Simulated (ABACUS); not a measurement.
# SiC (Moissanite 3C) (F-43m) in ABACUS: further runs, part 2 of 3

ABACUS 3.10.1. The steps go on from the part before.

## Step 3: Single point, PBE

The input, run_abacus.py:

```python
"""ABACUS run from a structure file: ASE reads it, the script writes STRU, KPT and INPUT."""
import re
import subprocess
import spglib
from ase import Atoms
from ase.io import read
from ase.units import Bohr

atoms = read("SiC.cif")
cell, frac, numbers = spglib.standardize_cell((atoms.cell[:], atoms.get_scaled_positions(), atoms.numbers), to_primitive=True, symprec=1e-4)
atoms = Atoms(numbers=numbers, cell=cell, scaled_positions=frac, pbc=True)  # the primitive cell
atoms = atoms[(-atoms.numbers).argsort(kind="stable")]  # ABACUS lists atoms element by element
pseudo = {'Si': 'Si.upf', 'C': 'C.upf'}
orbital = {}
magmoms = None
kmesh = [8, 8, 8]
params = {
    'suffix': 'SiC',
    'calculation': 'scf',
    'basis_type': 'pw',
    'pseudo_dir': './',
    'symmetry': 1,
    'dft_functional': 'pbe',
    'ecutwfc': 82,
    'pseudo_rcut': 10,
    'nspin': 1,
    'nbands': 14,
    'ks_solver': 'dav',
    'smearing_method': 'fd',
    'smearing_sigma': 0.00367493,
    'scf_thr': 1e-08,
    'scf_nmax': 100,
    'mixing_type': 'broyden',
    'mixing_beta': 0.7,
    'cal_force': 1,
    'cal_stress': 1,
    'out_chg': 1,
    'kpar': 4,
}

symbols = atoms.get_chemical_symbols()
elements = list(dict.fromkeys(symbols))
lines = ["ATOMIC_SPECIES"] + [f"{e} {atoms.get_masses()[symbols.index(e)]:.4f} {pseudo[e]}" for e in elements]
if orbital:
    lines += ["", "NUMERICAL_ORBITAL"] + [orbital[e] for e in elements]
lines += ["", "LATTICE_CONSTANT", f"{1 / Bohr:.10f}", "", "LATTICE_VECTORS"]
lines += [" ".join(f"{x:.10f}" for x in v) for v in atoms.cell]
lines += ["", "ATOMIC_POSITIONS", "Direct"]
for e in elements:
    lines += ["", e, "0.0", str(symbols.count(e))]
    for i, p in enumerate(atoms.get_scaled_positions(wrap=False)):
        if symbols[i] == e:
            mag = "" if magmoms is None else " mag " + " ".join(str(x) for x in (magmoms[i] if isinstance(magmoms[i], list) else [magmoms[i]]))
            lines.append(" ".join(f"{x:.10f}" for x in p) + " 1 1 1" + mag)
open("STRU", "w").write("\n".join(lines) + "\n")
open("KPT", "w").write("K_POINTS\n0\nGamma\n%d %d %d 0 0 0\n" % tuple(kmesh))
open("INPUT", "w").write("INPUT_PARAMETERS\n" + "".join(f"{k:<20s}{v}\n" for k, v in params.items()))

done = subprocess.run(['mpirun', '-np', '4', 'abacus'])
if done.returncode:
    raise SystemExit(done.returncode)
log = open("OUT.SiC/running_scf.log").read()
print("final energy (eV):", re.findall(r"FINAL_ETOT_IS (\S+)", log))
```

The input, SiC.cif:

```cif
data_SiC
_cell_length_a 4.35800000
_cell_length_b 4.35800000
_cell_length_c 4.35800000
_cell_angle_alpha 90.00000000
_cell_angle_beta 90.00000000
_cell_angle_gamma 90.00000000
_space_group_name_H-M_alt 'F-43m'
_space_group_name_Hall 'F -4 2 3'
_space_group_IT_number 216
loop_
_space_group_symop_operation_xyz
'x,y,z'
'y,-x,-z'
'-x,-y,z'
'-y,x,-z'
'x,-y,-z'
'y,x,z'
'-x,y,-z'
'-y,-x,z'
'z,x,y'
'-z,y,-x'
'z,-x,-y'
'-z,-y,x'
'-z,x,-y'
'z,y,x'
'-z,-x,y'
'z,-y,-x'
'y,z,x'
'-x,-z,y'
'-y,z,-x'
'x,-z,-y'
'-y,-z,x'
'x,z,y'
'y,-z,-x'
'-x,z,-y'
'x,y+1/2,z+1/2'
'y,-x+1/2,-z+1/2'
'-x,-y+1/2,z+1/2'
'-y,x+1/2,-z+1/2'
'x,-y+1/2,-z+1/2'
'y,x+1/2,z+1/2'
'-x,y+1/2,-z+1/2'
'-y,-x+1/2,z+1/2'
'z,x+1/2,y+1/2'
'-z,y+1/2,-x+1/2'
'z,-x+1/2,-y+1/2'
'-z,-y+1/2,x+1/2'
'-z,x+1/2,-y+1/2'
'z,y+1/2,x+1/2'
'-z,-x+1/2,y+1/2'
'z,-y+1/2,-x+1/2'
'y,z+1/2,x+1/2'
'-x,-z+1/2,y+1/2'
'-y,z+1/2,-x+1/2'
'x,-z+1/2,-y+1/2'
'-y,-z+1/2,x+1/2'
'x,z+1/2,y+1/2'
'y,-z+1/2,-x+1/2'
'-x,z+1/2,-y+1/2'
'x+1/2,y,z+1/2'
'y+1/2,-x,-z+1/2'
'-x+1/2,-y,z+1/2'
'-y+1/2,x,-z+1/2'
'x+1/2,-y,-z+1/2'
'y+1/2,x,z+1/2'
'-x+1/2,y,-z+1/2'
'-y+1/2,-x,z+1/2'
'z+1/2,x,y+1/2'
'-z+1/2,y,-x+1/2'
'z+1/2,-x,-y+1/2'
'-z+1/2,-y,x+1/2'
'-z+1/2,x,-y+1/2'
'z+1/2,y,x+1/2'
'-z+1/2,-x,y+1/2'
'z+1/2,-y,-x+1/2'
'y+1/2,z,x+1/2'
'-x+1/2,-z,y+1/2'
'-y+1/2,z,-x+1/2'
'x+1/2,-z,-y+1/2'
'-y+1/2,-z,x+1/2'
'x+1/2,z,y+1/2'
'y+1/2,-z,-x+1/2'
'-x+1/2,z,-y+1/2'
'x+1/2,y+1/2,z'
'y+1/2,-x+1/2,-z'
'-x+1/2,-y+1/2,z'
'-y+1/2,x+1/2,-z'
'x+1/2,-y+1/2,-z'
'y+1/2,x+1/2,z'
'-x+1/2,y+1/2,-z'
'-y+1/2,-x+1/2,z'
'z+1/2,x+1/2,y'
'-z+1/2,y+1/2,-x'
'z+1/2,-x+1/2,-y'
'-z+1/2,-y+1/2,x'
'-z+1/2,x+1/2,-y'
'z+1/2,y+1/2,x'
'-z+1/2,-x+1/2,y'
'z+1/2,-y+1/2,-x'
'y+1/2,z+1/2,x'
'-x+1/2,-z+1/2,y'
'-y+1/2,z+1/2,-x'
'x+1/2,-z+1/2,-y'
'-y+1/2,-z+1/2,x'
'x+1/2,z+1/2,y'
'y+1/2,-z+1/2,-x'
'-x+1/2,z+1/2,-y'
loop_
_atom_site_label
_atom_site_type_symbol
_atom_site_symmetry_multiplicity
_atom_site_Wyckoff_symbol
_atom_site_fract_x
_atom_site_fract_y
_atom_site_fract_z
_atom_site_occupancy
Si1 Si 4 a 0.0000000000 0.0000000000 0.0000000000 1
C1 C 4 c 0.2500000000 0.2500000000 0.2500000000 1
```

Potentials or basis: PseudoDojo NC SR 0.5 PBE standard, plane waves.

The run is started by

```bash
OMP_NUM_THREADS=1 python run_abacus.py > log
```

running log:

```text
ABACUS v3.10.1

               Atomic-orbital Based Ab-initio Computation at UStc

 ------------------------------------------------------------------------------------

 READING GENERAL INFORMATION
                           global_out_dir = OUT.SiC/
                           global_in_card = INPUT
                               pseudo_dir = ./
[... 8 lines left out ...]

 READING ATOM TYPE 1
                               atom label = Si
                      L=0, number of zeta = 1
                      L=1, number of zeta = 1
                      L=2, number of zeta = 1
             number of atom for this type = 1

 READING ATOM TYPE 2
                               atom label = C
                      L=0, number of zeta = 1
                      L=1, number of zeta = 1
                      L=2, number of zeta = 1
             number of atom for this type = 1

                        TOTAL ATOM NUMBER = 2
DIRECT COORDINATES
    atom                   x                   y                   z     mag                  vx                  vy                  vz
taud_Si1            0.0000000000        0.0000000000        0.0000000000  0.0000        0.0000000000        0.0000000000        0.0000000000
taud_C1            0.2500000000        0.2500000000        0.2500000000  0.0000        0.0000000000        0.0000000000        0.0000000000

                          Volume (Bohr^3) = 139.636
                             Volume (A^3) = 20.6919

 Lattice vectors: (Cartesian coordinate: in unit of a_0)
                   +0              +2.179              +2.179
               +2.179                  +0              +2.179
               +2.179              +2.179                  +0
 Reciprocal vectors: (Cartesian coordinate: in unit of 2 pi/a_0)
            -0.229463           +0.229463           +0.229463
            +0.229463           -0.229463           +0.229463
            +0.229463           +0.229463           -0.229463
 The esolver type has been set to : ksdft_pw

                PAO radial cut off (Bohr) = 10

 Read in pseudopotential file is Si.upf
                     pseudopotential type = NC
          exchange-correlation functional = PBE
                 nonlocal core correction = 1
                        valence electrons = 4
                                     lmax = 2
                           number of zeta = 2
                     number of projectors = 6
                           L of projector = 0
[... 5 lines left out ...]
                PAO radial cut off (Bohr) = 10

 Read in pseudopotential file is C.upf
                     pseudopotential type = NC
          exchange-correlation functional = PBE
                 nonlocal core correction = 1
                        valence electrons = 4
                                     lmax = 1
                           number of zeta = 2
                     number of projectors = 4
                           L of projector = 0
                           L of projector = 0
                           L of projector = 1
                           L of projector = 1
     initial pseudo atomic orbital number = 8

 SETUP THE ELECTRONS NUMBER
            electron number of element Si = 4
      total electron number of element Si = 4
             electron number of element C = 4
       total electron number of element C = 4
            AUTOSET number of electrons:  = 8
                           occupied bands = 4
                                   NBANDS = 14
                                   NLOCAL = 18

 SETUP THE PLANE WAVE BASIS
 energy cutoff for charge/potential (unit:Ry) = 328
            fft grid for charge/potential = [ 36, 36, 36 ]
[... 134 lines left out ...]
                         number of sticks = 211

 PARALLEL PW FOR WAVE FUNCTIONS
     PROC   COLUMNS(POT)             PW
        1            211           2109
 --------------- sum -------------------
        1            211           2109

 SETUP NONLOCAL PSEUDOPOTENTIALS IN PLANE WAVE BASIS
 Si non-local projectors:
 projector 1 L=0
 projector 2 L=0
 projector 3 L=1
 projector 4 L=1
 projector 5 L=2
 projector 6 L=2
 C non-local projectors:
 projector 1 L=0
 projector 2 L=0
 projector 3 L=1
 projector 4 L=1
      TOTAL NUMBER OF NONLOCAL PROJECTORS = 26

 Init Non-Local PseudoPotential table :
 Init Non-Local-Pseudopotential done.

                                     npwx = 1807

 Make real space PAO into reciprocal space.
       max mesh points in Pseudopotential = 1001
     dq(describe PAO in reciprocal space) = 0.01
                                    max q = 1091

 number of pseudo atomic orbitals for Si is 2
WARNING: norm of atomic wavefunction # 2 of atomic type Si is 0.999847, renormalized

 number of pseudo atomic orbitals for C is 2
WARNING: norm of atomic wavefunction # 2 of atomic type C is 0.999989, renormalized

 -------------------------------------------
 SELF-CONSISTENT
 -------------------------------------------
                                 init_chg = atomic

 PW ALGORITHM --------------- ION=   1  ELEC=   1--------------------------------

 Density error is 0.435965925312
                          Error Threshold = 0.01
----------------------------------------------------------
     Energy           Rydberg                 eV
----------------------------------------------------------
 E_KohnSham     -20.4043023622       -277.6147758402
 E_Harris       -19.3343346250       -263.0571179391
 E_Fermi        0.6994939309         9.5171031770
----------------------------------------------------------
[... 51 lines left out ...]
 Density error is 9.42380558671e-09
                          Error Threshold = 9.422270859e-09
----------------------------------------------------------
     Energy           Rydberg                 eV
----------------------------------------------------------
 E_KohnSham     -20.5400020524       -279.4610648437
 E_KS(sigma->0) -20.5400020515       -279.4610648316
 E_Harris       -20.5400647952       -279.4619185035
 E_band         2.1157809027         28.7866759960
 E_one_elec     5.6151889220         76.3985646851
 E_Hartree      2.3341044348         31.7571200401
 E_xc           -7.5580736511        -102.8328675586
 E_Ewald        -20.9312217562       -284.7838819862
 E_entropy(-TS) -0.0000000018        -0.0000000241
 E_descf        0.0000000000         0.0000000000
 E_exx          0.0000000000         0.0000000000
 E_Fermi        0.7483796653         10.1822277155
----------------------------------------------------------

 charge density convergence is achieved
 final etot is -279.46106484 eV
 EFERMI = 10.182227716 eV

 STATE ENERGY(eV) AND OCCUPATIONS    NSPIN == 1
 1/8 kpoint (Cartesian) = 0.0000 0.0000 0.0000 (1807 pws)
       1       -5.91343     0.00390625
       2        9.49553     0.00390625
       3        9.49553     0.00390625
       4        9.49553     0.00390625
       5        15.7200    3.10225e-51
       6        16.8071    1.11891e-60
       7        16.8071    1.11891e-60
       8        16.8071    1.11891e-60
       9        24.0245        0.00000
      10        24.0245        0.00000
      11        25.9544        0.00000
      12        26.7789        0.00000
      13        26.7789        0.00000
      14        26.7789        0.00000
[... 66 lines left out ...]
       1       -5.50729      0.0234375
       2        8.37934      0.0234375
       3        8.79774      0.0234375
       4        8.79774      0.0234375
       5        15.6820    3.97970e-50
       6        16.7097    4.70705e-59
       7        17.8628    4.53976e-69
       8        17.8628    4.53976e-69
       9        21.0091        0.00000
      10        24.4813        0.00000
      11        27.4787        0.00000
      12        27.5966        0.00000
      13        27.5966        0.00000
      14        29.0861        0.00000

[... levels at 2 further k points ...]

------------------------------------------------------------------------------------------
 TOTAL-FORCE (eV/Angstrom)
------------------------------------------------------------------------------------------
                       Si1         0.0000000000         0.0000000000         0.0000000000
                        C1         0.0000000000         0.0000000000         0.0000000000
------------------------------------------------------------------------------------------

----------------------------------------------------------------
 TOTAL-STRESS (KBAR)
----------------------------------------------------------------
        32.1864208108        -0.0000000000         0.0000000000
        -0.0000000000        32.1864208108         0.0000000000
        -0.0000000000         0.0000000000        32.1864208108
----------------------------------------------------------------
 TOTAL-PRESSURE: 32.186421 KBAR

 --------------------------------------------
 !FINAL_ETOT_IS -279.4610648436863585 eV
 --------------------------------------------
```

What came out:

| Quantity | Value |
| --- | --- |
| Free energy | -279.4611 eV |
| Pressure | 3.2 GPa |
| Band gap on the k mesh | 1.36 eV, indirect (least direct gap 4.55 eV) |

[end of part 2 of 3]
